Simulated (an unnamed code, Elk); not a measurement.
# Do Elk and the unnamed code agree on YTe (Fm-3m)?

```
CELL_PARAMETERS angstrom
0.00000 3.04000 3.04000
3.04000 0.00000 3.04000
3.04000 3.04000 0.00000
ATOMIC_POSITIONS crystal
Y 0.50000 0.50000 0.50000
Te 0.00000 0.00000 0.00000
```

Cell and positions are as listed in the database, not relaxed. Both programs use PBEsol, scalar-relativistic bands, a 8×8×8 mesh for the density and a 12×12×12 mesh for the levels. Elk 11.2.3 with local patches: APW+lo, RKmax 7.5, extra and conduction local orbitals on the fine mesh. The unnamed code: LAPW with a basis error target of 1 meV/atom.

Problem. How do the interband spectra along x compare, as means of ε₂ over windows of 3 eV (independent particles; Gaussian lines of σ = 0.15 eV in the unnamed code, Lorentzian lines of half width 0.14 eV in Elk)?

Solution. 

| window (eV) | Elk | unnamed code | unnamed code/Elk |
| --- | --- | --- | --- |
| 3 to 6 | 8.35 | 8.87 | 1.06 |
| 6 to 9 | 5.09 | 5.15 | 1.01 |
| 9 to 12 | 1.40 | 1.33 | 0.95 |
| 12 to 15 | 0.79 | 0.76 | 0.97 |
| 15 to 18 | 0.27 | 0.24 | 0.89 |
| 18 to 21 | 0.14 | 0.12 | 0.86 |
| 21 to 24 | 0.20 | 0.16 | 0.77 |

Lorentzian tails move some weight between windows, most of all next to a gap or a strong peak.

Problem. And the Drude plasma energy along x?

Solution. Elk's sum at the mesh points (smearing 0.14 eV) gives 5.48 eV, the unnamed code's at the mesh points (smearing 0.027 eV) 2.59 eV, and a sum over the unnamed code's slopes with each state quadratic over its cell 5.92 eV. Sums at mesh points hang on mesh and smearing, so their spread is mostly sampling and not basis.

Known limits: an audit marked the listed cell as up to 0.3 per cent off later refinements; these sums move with the mesh, by several per cent and more for small sheets.

Wall time with 2 atoms in the input: PBEsol band structure in the unnamed code, 2.5 min on one thread of Arm Neoverse N1. The hosts were shared with other jobs. The unnamed code was a development build.
